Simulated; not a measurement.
# GaSb: random displacements

The calculation used an electronic-structure code, DFT PBE, scalar-relativistic, plane waves, PAW. Cutoff 420 eV, Γ-centred 12×12×8 k-points, Gaussian smearing of 0.15 eV. No spin polarisation. Energies are free energies at this smearing, counted from the undisturbed cell; pressure is positive in compression.

The undisturbed cell (relaxed at this level; this wurtzite form isn't the usual structure):

```yaml
crystal:
  lattice:
    - [4.37980, 0.00000, 0.00000]
    - [-2.18990, 3.79302, 0.00000]
    - [0.00000, 0.00000, 7.21620]
  atoms:
    - { symbol: Ga, position: [0.66667, 0.33333, 0.50035] }
    - { symbol: Ga, position: [0.33333, 0.66667, 0.00035] }
    - { symbol: Sb, position: [0.66667, 0.33333, 0.87455] }
    - { symbol: Sb, position: [0.33333, 0.66667, 0.37455] }
```

The atoms are displaced (Å, in the unstrained cell):

```tsv
atom	ux	uy	uz
Ga1	-0.170	-0.100	0.033
Ga2	-0.154	0.139	0.062
Sb3	0.243	-0.027	-0.355
Sb4	0.082	-0.012	0.259
```

The cell is not strained.

Question: What are the energy change, the stress and the forces?

Answer: ΔE = 387.4 meV/atom; stress (xx, yy, zz, yz, xz, xy; compression positive) (1.53, 2.94, 7.69, 0.67, 3.53, -1.44) GPa.
```tsv
atom	Fx (eV/Å)	Fy	Fz
Ga1	1.37	0.11	-2.11
Ga2	0.89	-0.05	-0.06
Sb3	-0.35	0.09	4.23
Sb4	-1.91	-0.14	-2.06
```

Cost: 1 run of about 4.9 core-minutes, on Intel Xeon Processor @ 2.70GHz (shared hosts).